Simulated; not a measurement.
What does this script print? It uses an electronic-structure code, Python API.

Contents of `input.yaml`:
```yaml
crystal:
  lattice:
    - [5.005, 0.0, 0.0]
    - [-2.5025, 4.334457, 0.0]
    - [0.0, 0.0, 4.097]
  atoms:
    - { symbol: "Y", position: [0.0, 0.0, 0.0] }
    - { symbol: Cu, position: [0.5, 0.0, 0.5] }
    - { symbol: Cu, position: [0.5, 0.5, 0.5] }
    - { symbol: Cu, position: [0.0, 0.5, 0.5] }
    - { symbol: Cu, position: [0.333333, 0.666667, 0.0] }
    - { symbol: Cu, position: [0.666667, 0.333333, 0.0] }
kpoints:
  mp_grid: { grid: [5, 5, 6] }
hamiltonian:
  xc: pbesol
scf:
  occupations: { method: cold, width: 0.2 }
output:
  forces: true
  stress: true
  eigenvalues: true
relax:
  f_tol: 0.02
  cell: {}
```

The script, `ycu5.py`:
```python
'''Turn an input file for YCu5 into a chain of calls.'''

import dft

calc = dft.Calculation.from_yaml('input.yaml')
print(calc.to_python())
```

```console
$ python ycu5.py
(
    az.Lattice.of(((5.005, 0.0, 0.0), (-2.5025, 4.334457, 0.0), (0.0, 0.0, 4.097)))
    .atom("Y", (0.0, 0.0, 0.0))
    .atom("Cu", (0.5, 0.0, 0.5))
    .atom("Cu", (0.5, 0.5, 0.5))
    .atom("Cu", (0.0, 0.5, 0.5))
    .atom("Cu", (0.333333, 0.666667, 0.0))
    .atom("Cu", (0.666667, 0.333333, 0.0))
    .calculation()
    .kpoints(5, 5, 6)
    .functional("pbesol")
    .occupations(method="cold", width=0.2)
    .relax(force_tolerance=0.02, cell=True)
    .forces()
    .stress()
    .band_table(publish=True)
)
```

The input is only written out: it wasn't run, and its settings aren't tested.

The run behind this (6 atoms in its input) needed 0.4 s of wall time on one thread of Arm Neoverse V2. The host was shared, and the program was a development build.
